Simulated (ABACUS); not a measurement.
Runs of ABACUS 3.10.1 on TiPbO3. It takes space group P4mm (No. 99, tetragonal). Conventional cell: a = 3.880 Å, b = 3.880 Å, c = 4.286 Å, α = 90.00°, β = 90.00°, γ = 90.00°. Pb (site symmetry 4mm) has 8 O at 2.51 to 2.80 Å as nearest neighbours. Ti (site symmetry 4mm) has 5 O at 1.77 to 1.98 Å as nearest neighbours. O (site symmetry 4mm) has 1 Ti at 1.77 Å as nearest neighbours. Around O (site symmetry 2mm) lie 2 Ti at 1.98 Å. The cell is a database's computed one.

```csv
task,potentials or basis,cell,gap on the mesh (eV),pressure (GPa),V0 of scaled cells (Å³/atom),B0 (GPa),largest force (eV/Å)
single point,"PseudoDojo NC SR 0.4.1 PBE standard, DZP LCAO (the cutoffs set its grid)",as given,1.88,(b),-,-,0.50
equation of state,"PseudoDojo NC SR 0.4.1 PBE standard, DZP LCAO (the cutoffs set its grid)",as given,-,-,13.31,154,-
single point,"PseudoDojo NC SR 0.4.1 PBE standard, TZDP LCAO (the cutoffs set its grid)",as given,(a),3.9,-,-,0.18
single point,"PseudoDojo NC SR 0.4.1 PBE standard, DZP LCAO (the cutoffs set its grid)","atoms moved at random, drawn with an rms of 0.05 Å",1.54,2.4,-,-,1.51
equation of state,"PseudoDojo NC SR 0.4.1 PBE standard, TZDP LCAO (the cutoffs set its grid)",as given,-,-,(c),157,-
```

Alike in all rows: level PBE; no spin polarisation; k mesh 7 × 7 × 6; cutoff (eV) 1361; smearing fermi-dirac 0.05 eV.

Question: Fill in the values left out.

Answer: (a) 1.92; (b) 5.2; (c) 13.21.

Caveats: the atomic orbitals were generated for these runs and aren't a published set; the basis of atomic orbitals isn't converged, which shifts pressures, moduli and gaps; spin-orbit coupling is left out, which as a rule narrows the gap of such compounds by several tenths of an eV (some runs); an odd mesh through Γ misses points on the zone boundary, where band edges often lie (some runs); the cell was scaled at fixed shape and fractional positions, which overstates the stiffness of a crystal with free parameters, most of all of layers and chains (some runs).

A k mesh can miss the band edges, and the runs leave out spin-orbit coupling on Pb.

Wall-clock times with 5 atoms in the input: PBE single point (3 runs), 23 to 40 s each; PBE equation of state (2 runs), 2.1 to 4.3 min each. They ran on 4 MPI ranks of AMD EPYC 7R43 (Zen 3). Launch command: `OMP_NUM_THREADS=1 mpirun -np 4 abacus > log`. Each time covers all that its run computed. The hosts were shared with other jobs.
